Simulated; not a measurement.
LiPt (P-6m2): elasticity against pressure

```
CELL_PARAMETERS angstrom
2.71747 0.00000 0.00000
-1.35874 2.35340 0.00000
0.00000 0.00000 4.21241
ATOMIC_POSITIONS crystal
Li 0.00000 0.00000 0.50000
Pt 0.66667 0.33333 0.00000
```

This is the zero-pressure cell. At each pressure cell and atoms are relaxed in this structure, and the constants are slopes of the stress at strains of ±0.005 with relaxed ions (the coefficients that govern stability under load). Level: PBEsol, PAW on the program's default frozen-core files (fitted under PBE), scalar-relativistic; k mesh 20×20×12, strains of ±0.005, Fermi-Dirac smearing of 0.050 eV, cutoff 420 eV. P is the pressure of the relaxed cell, less that of this one.

| P (GPa) | V/V₀ | C11 (GPa) | C12 (GPa) | C13 (GPa) | C33 (GPa) | C44 (GPa) |
| --- | --- | --- | --- | --- | --- | --- |
| 0.00 | 1.0000 | 308.5 | 127.7 | 49.0 | 167.1 | 27.6 |
| 1.00 | 0.9917 | 316.5 | 132.2 | 52.7 | 170.8 | 28.5 |
| 2.00 | 0.9839 | 324.6 | 136.9 | 56.3 | 174.5 | 29.4 |
| 4.01 | 0.9688 | 340.2 | 146.5 | 63.3 | 182.3 | 31.3 |
| 7.01 | ? | ? | ? | ? | ? | ? |
| 10.02 | 0.9299 | 388.1 | 178.9 | 78.7 | 210.4 | 36.8 |
| 15.02 | 0.9027 | 426.8 | 205.4 | 90.3 | 234.9 | 41.3 |

Q: Does the bulk modulus from the constants agree with the pressure-volume curve?

A: A third-order Birch-Murnaghan fit to the volumes shown (F against f, f = [(V₀/V)^(2/3) − 1]/2) gives B₀ = 118.7 GPa and B′ = 4.1. Its −V dP/dV stands beside the Reuss value 1/ΣS_ij (i, j ≤ 3):

```
P (GPa)  from P(V)  from the constants
   0.00      118.7               118.5
   1.00      122.8               122.7
   2.00      126.8               126.8
   4.01      135.0               134.9
  10.02      158.6               158.8
  15.02      177.7               178.5
```

Q: What are the pressure derivatives at zero pressure?

A: Slopes at V₀ of quadratic fits in −ln(V/V₀) through the first four rows shown, divided by B₀: dC11/dP = 8.2, dC12/dP = 4.5, dC13/dP = 3.8, dC33/dP = 3.6, dC44/dP = 0.9. The mean slopes up to 2.0 GPa are 8.0, 4.6, 3.7, 3.7, 0.9; curvature and scatter of the constants part the two.

Q: Fill the row at 7.01 GPa.

A: Cubic fits in −ln(V/V₀) through all rows shown give C11 = 364.2, C12 = 162.5, C13 = 71.4, C33 = 195.9, C44 = 34.0 GPa. Computed: V/V₀ = 0.9484, C11 (GPa) = 364.0, C12 (GPa) = 162.3, C13 (GPa) = 71.7, C33 (GPa) = 195.6, C44 (GPa) = 34.0.

Q: Does a shear stiffness soften?

A: C44 goes from 27.6 to 41.3 GPa; (C11 − C12)/2 goes from 90.4 to 110.7 GPa. Neither ends more than 3 % under its start, and the lattice stays mechanically stable over this range.

Keep in mind: no other phase was computed; many crystals of this kind change structure within this range, and rows or crossings beyond such a change describe a metastable lattice; frozen-core PAW files fitted under PBE, their cores solved anew for the functional of the run; responses of metals move with mesh and smearing; no spin-orbit coupling on heavy atoms; the softest shear constant rests on one k mesh, and a soft shear can herald a distortion on cooling; elastic stability says nothing of phonons or of other phases; phonons weren't checked at these pressures.

Wall-clock times with 2 atoms in the input: PBEsol relaxation (7 runs), 21 s to 1.7 min each; PBEsol elastic-constant run (7 runs), 16 to 19 min each. They ran on one thread of Arm Neoverse N1 or Intel Xeon Gold 6455B (Sapphire Rapids). Launch command of the longest: `dft run input.yaml --threads 1 --pin off --max-ram 3072MiB --backend cpu --events-out ev --progress --plain --runs-dir out`. The times give a sense of scale, and aren't a controlled comparison. The hosts were shared, and the program was a development build.
